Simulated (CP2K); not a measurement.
**TiMo under changes of volume**

One of the cells (15.989 Å³/atom); the others are scaled copies at fixed shape and fractional positions:

```xyz
2
Lattice="2.8480 0.0000 0.0000 -1.0647 2.6415 0.0000 0.0000 0.0000 4.2507" Properties=species:S:1:pos:R:3 pbc="T T T"
Mo    0.0000    0.0000    0.0000
Ti    0.8917    1.3208    2.1254
```

The cell comes from a database or a generator and needn't be the stable form of this composition.

| Item | Value |
| --- | --- |
| Program | CP2K 2026.2 |
| Functional | PBE |
| Potentials or basis | POTENTIAL_UZH Mo GTH-PBE-q14, Ti GTH-PBE-q12; TZVP-MOLOPT-PBE-GTH basis |
| Density cutoff | 6123 eV |
| k mesh | 10 × 10 × 6 |
| Occupations | fermi-dirac, width 0.05 eV |
| Spin | no spin polarisation |

| volume (Å³/atom) | energy over the lowest point (meV/atom) | pressure (GPa) |
| --- | --- | --- |
| 15.030 | 37.12 | 12.8 |
| 15.350 | 16.40 | 8.3 |
| 15.669 | ? | ? |
| 15.989 | 0.00 | 0.5 |
| 16.309 | 2.61 | -2.9 |
| 16.629 | 11.59 | -5.9 |
| 16.948 | 26.36 | -8.7 |

What does the run at 15.669 Å³/atom give?

Energy over the lowest point 4.25 meV/atom; pressure 4.2 GPa.

Worked out: A Birch-Murnaghan fit of order 3 (a polynomial in V^(-2/3)) to the other rows has its minimum at 16.02 Å³/atom with B0 = V·E''(V) = 174 GPa and B' = 4.0 at fixed shape and positions, which overstates the stiffness. It gives 4.34 meV/atom at 15.669 Å³/atom, against the run's 4.25, and -dE/dV = 4.1 GPa, against 4.2.

Energies are extrapolated to zero smearing.

Caveats: the basis of atomic orbitals isn't converged, which shifts pressures, moduli and gaps.

Run times: 7 timed runs behind this (PBE single point; inputs of 2 atoms) took 1.8 to 2.4 min of wall time each (median 2.3 min), on one thread of Arm Neoverse V2. Launch command: `OMP_NUM_THREADS=1 cp2k.psmp -i timo_eos.inp -o timo_eos.out`. The hosts were shared, so the times are rough.
